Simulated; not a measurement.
**InGa3N4: how the axes shrink under pressure**

InGa3N4, P3m1, a = 3.267 Å, c = 10.719 Å. The structure is a Materials Project entry; whether it is the stable form wasn't checked. The program: r2SCAN, PAW, 500 eV, Γ-centred 12×12×4 mesh on 8 atoms, Gaussian smearing 0.02 eV; no spin polarisation. Cell and atoms are relaxed at each pressure, and no other structure is tried, so the rows at high pressure may lie past a change of phase. y = 100 ln(c/c0) with c0 = 10.7188 Å, so nearly a change in per cent. The pressures are the targets, met within 0.01 GPa.

| P (GPa) | y | 100 ln(a/a0) |
| --- | --- | --- |
| -1.0 | ? | ? |
| 0.0 | 0.00 | 0.00 |
| 1.0 | -0.17 | -0.20 |
| 4.0 | -0.66 | -0.75 |
| 12.0 | -1.76 | -2.11 |
| 25.0 | -3.25 | -3.96 |

Q: Fit y = c1 P + c2 P² to the other rows, give the linear compressibility along c, and predict the missing y.

A: Least squares on the rows shown. y = −0.1644 P + 0.001381 P². The linear compressibility along c is −c1/100 = 1.64 per TPa, against 1.92 along a from the same fit to the last column (its missing entry is 0.20): the crystal is softer along a at low pressure. With a term in P³ added, the coefficient of P becomes -0.1759, 7 % more, which shows how far this figure hangs on the form. At P = -1.0 the fit asked for gives 0.17. The run gave 0.17, the same to the digits shown.

Timing: 11 of the runs behind this (inputs of 8 atoms) needed 38 s to 2.7 min of wall time each (median 91 s), on 2 threads of AMD EPYC 7R43 (Zen 3). Among them: r2SCAN cell relaxation, 2.7 min. Launch command: `dft run input.yaml --threads 2 --pin off --max-ram 5120MiB --backend cpu --events-out ev --progress --plain --runs-dir out`. The hosts were shared, and the program was a development build.
